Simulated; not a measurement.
## Ta2N: comparing deformations

Computed with DFT PBE, scalar-relativistic, plane waves, PAW. The runs took a 420 eV cutoff, a Γ-centred 18×18×10 mesh and Gaussian smearing (0.15 eV). Spin–orbit coupling is left out, which can shift energies with elements as heavy as these. No spin polarisation. Energies are free energies at this smearing, counted from the undisturbed cell; pressure is positive in compression.

Reference structure (relaxed at this level; it needn't be the usual structure):

```xyz
3
Lattice="3.1011 0.0000 0.0000 -1.5506 2.6857 0.0000 0.0000 0.0000 4.8819" Properties=species:S:1:pos:R:3 pbc="T T T"
Ta    1.5506    0.8952    3.6365
Ta    0.0000    1.7904    1.2453
N     0.0000    0.0000    0.0000
```

The cell is strained by ε times a Voigt pattern (xx, yy, zz, yz, xz, xy; engineering shear) with fractional coordinates fixed. τ = (1/V0) dE/dε comes from the stress tensor. Of each scan, only the three points used here are listed.

```csv
pattern,ε,τ (GPa)
"(0, 1, 0, 0, 0, 0)",-0.0100,-4.74
"(0, 1, 0, 0, 0, 0)",0.0000,0.01
"(0, 1, 0, 0, 0, 0)",0.0050,2.26
"(0, 0, 0, 1, 0, 0)",-0.0200,-3.06
"(0, 0, 0, 1, 0, 0)",0.0000,0.00
"(0, 0, 0, 1, 0, 0)",0.0100,1.46
```

Q: Which constants do the scans give, and which deformation costs least for the same size of strain tensor?

A: The slope dτ/dε at zero (parabola through three points) is pᵀCp: (0, 1, 0, 0, 0, 0) gives C22 = 459 GPa; (0, 0, 0, 1, 0, 0) gives C44 = 149 GPa. The size of the strain tensor, ε:ε, is ε² times 1.0, 0.5. Per unit of it the stiffnesses are 459, 297 GPa, so (0, 0, 0, 1, 0, 0) is the softest of these: at ε:ε = (1 %)² the quadratic term costs 1.26 meV/atom against 1.94 for the stiffest. These are clamped-ion values.

Forces appear on the atoms along this scan, and letting them relax would lower the energy and soften the response. In a metal these slopes depend on the k mesh and the smearing.

Cost: 13 runs of about 8.4 core-minutes in all, on Intel Xeon Platinum 8259CL (Skylake/Cascade Lake) (shared hosts).